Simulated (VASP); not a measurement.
Runs of VASP 6.6.1 on BaO. Symmetry: P6_3/mmc, No. 194, hexagonal system. The conventional cell has a = 3.819 Å, b = 3.819 Å, c = 6.654 Å, α = 90.00°, β = 90.00°, γ = 120.00°. Ba (site symmetry -6m2) is surrounded by 6 O at 2.76 Å. O (site symmetry -3m) is surrounded by 6 Ba at 2.76 Å. The cell comes from a database or a generator and needn't be the stable form of this composition.

```tsv
screening parameter	gap on the mesh (eV)	pressure (GPa)
0.2	3.68	-0.4
0.1	4.02	-0.5
0.4	3.22	-0.2
0.3	(c)	(a)
0.15	3.84	-0.4
0.6	2.94	(b)
```

Alike in all rows: task single point; level HSE(alpha, omega); potentials or basis VASP PAW PBE potentials, release 64 (Ba_sv, O); no spin polarisation; cell as given; k mesh 4 × 4 × 2; cutoff (eV) 520; smearing fermi-dirac 0.05 eV; the mesh is coarse, so values aren't converged.

Q: Fill in the values left out.

A: (a) -0.3; (b) 0.0; (c) 3.42.

Caveats: all runs use coarse meshes; the PAW data sets were made with another functional, which shifts forces and pressure a little; spin-orbit coupling is left out, which moves the levels of the heavy elements.

A k mesh can miss the band edges, and the runs leave out spin-orbit coupling on Ba.

Timing: 6 timed runs behind this (HSE(alpha single point; inputs of 4 atoms) needed 3.6 to 4.3 min of wall time each (median 3.7 min), on one MPI rank of Intel Xeon Platinum 8559C (Emerald Rapids). Launch command: `mpirun -np 1 vasp_std > vasp.out`. The hosts were shared, so the times are rough.
